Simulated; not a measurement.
¹⁴N nuclear quadrupole resonance in TaNO

Cell: a structure deposited in the COD whose atoms were relaxed with PBE, the cell held.

Space group P2_1/c (No. 14); a = 4.9680, b = 5.0370, c = 5.1850 Å, β = 99.56°.

```
site  Wyckoff  site symmetry       x       y       z
  Ta       4e              1  0.2941  0.0455  0.2160
   N       4e              1  0.4417  0.7562  0.4806
   O       4e              1  0.0627  0.3269  0.3454
```

One atom of each set is listed.

Method: Kohn–Sham DFT, PBE, plane waves and PAW (field gradients read without the response of the frozen cores, which leaves them typically 4 to 6 % off), scalar-relativistic, 420 eV cutoff, Γ-centred 4×4×4 k-points, Fermi–Dirac smearing 0.02 eV.

¹⁴N: I = 1, Q = 20.44 mb (year-2017 value). Static lattice, zero field.

Q: At which frequencies do the ¹⁴N NQR lines lie?

A: For I = 1 the lines are ν± = (3/4)|C_Q|(1 ± η/3) and ν₀ = |C_Q|η/2.

```csv
site,atoms,V_zz (10²¹ V/m²),C_Q (MHz),η,line frequencies (MHz)
N,4,1.12,0.555,0.56,"0.154, 0.339, 0.493"
```

At this cell the PBE pressure is 5 GPa, so with PBE the cell would grow if it were relaxed. Without spin–orbit coupling the gradients at and beside Ta can be off by some per cent, at some sites by more.

The relaxation (6 steps) took 31 s of wall time (30 s of CPU time) and 0.55 GiB at its peak, on 1 thread of AMD EPYC 9R14 (Zen 4) (x86_64; 16 cores open to the job, memory cap 3.0 GiB, no GPU), a shared host with a load of 0.2 a core.
